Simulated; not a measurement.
# Co2C: properties at the relaxed cell

An exercise on one series of results from a longer session: the logs are not shown, and one member is left open.

Program: an electronic-structure code. Level of theory: DFT PBEsol, scalar-relativistic, plane waves, PAW. These are calculated values, not measurements.

**The structure to begin with**

Symmetry: Pnnm, No. 58, orthorhombic system. The conventional cell has a = 4.301 Å, b = 4.313 Å, c = 2.841 Å, α = 90.00°, β = 90.00°, γ = 90.00°. Co (site symmetry m) has 3 C at 1.88 Å as nearest neighbours. C (site symmetry 2/m) has 6 Co at 1.88 Å as nearest neighbours.

Structure file:

```
Co C
1.0
     4.31284    0.00000    0.00000
     0.00000    4.30067    0.00000
     0.00000    0.00000    2.84084
Co C
4 2
Direct
  0.74392 0.64703 0.00000
  0.24392 0.85297 0.50000
  0.25608 0.35297 0.00000
  0.75608 0.14703 0.50000
  0.00000 0.00000 0.00000
  0.50000 0.50000 0.50000
```

This cell was relaxed beforehand with the same method: volume 8.78 Å³/atom, gap on the mesh none (metal).

Set-up of the first run:

Contents of input.yaml:

```yaml
crystal:
  lattice:
    - [4.2692735874, 0.0, 0.0]
    - [0.0, 4.257229263, 0.0]
    - [0.0, 0.0, 2.8121420791]
  atoms:
    - { symbol: Co, position: [0.7439186813, 0.6470255829, 0.0] }
    - { symbol: Co, position: [0.2439186813, 0.8529744171, 0.5] }
    - { symbol: Co, position: [0.2560813187, 0.3529744171, 0.0] }
    - { symbol: Co, position: [0.7560813187, 0.1470255829, 0.5] }
    - { symbol: C, position: [0.0, 0.0, 0.0] }
    - { symbol: C, position: [0.5, 0.5, 0.5] }
basis:
  ecutwfc: 420
kpoints:
  mp_grid: { grid: [8, 8, 12] }
hamiltonian:
  xc: pbesol
scf:
  occupations: { method: gaussian, width: 0.1 }
output:
  forces: true
  stress: true
  eigenvalues: true
relax:
  adjacent_minimum: "off"
  f_tol: 0.01
  max_steps: 30
  cell: { stress_tol: 0.1, fix: [volume] }
```

The run is started by

```console
$ dft run input.yaml --threads 1 --pin off --max-ram 2560MiB --backend cpu --events-out ev --progress --plain --runs-dir out
```

Among the steps run: Point at V/V0 = 0.97; Volume × 1.03; The cell scaled to 0.94 of its volume; Volume × 1.06; Point at V/V0 = 0.91; Point at V/V0 = 1.10; Volume × 0.88.

One table of the session follows, with a row left open; its other results are not shown here.

It belongs to the step «Fit of the equation of state». 

| volume (Å³/atom) | energy above the lowest point (meV/atom) | pressure (GPa) |
| --- | --- | --- |
| 7.728 | 144.7 | 49.76 |
| 7.992 | ? | ? |
| 8.255 | 31.8 | 20.70 |
| 8.519 | 7.4 | 9.45 |
| 8.782 | 0.0 | -0.01 |
| 9.045 | 6.9 | -8.01 |
| 9.309 | 25.7 | -14.62 |
| 9.660 | 65.9 | -21.54 |

**Question.** Estimate the row for volume (Å³/atom) = 7.992.

Worked estimate for «energy above the lowest point (meV/atom)». A straight line through the neighbours (7.728, 144.7) and (8.255, 31.8) gives 144.7 + (31.8 − 144.7) × (7.992 − 7.728) / (8.255 − 7.728) = 88.1; a parabola fitted to 3 rows on both sides gives 77.5.

**Answer.** energy above the lowest point (meV/atom): 76.3; pressure (GPa): 34.01. In «energy above the lowest point (meV/atom)» the line misses by +11.8 and the parabola by +1.2.

Limits of these values: The final runs have no spin polarisation, so no magnetic state was tried and one may lie lower.

Wall time of the runs with 6 atoms in the input, where recorded: PBEsol fixed-volume relaxation (7 runs), 99 s to 2.5 min each on one thread of Arm Neoverse V2; PBEsol cell relaxation, 2.9 min on one thread of Arm Neoverse V1. The times give a sense of scale, and aren't a controlled comparison. The hosts were shared, so the times are rough. The program was a development build.
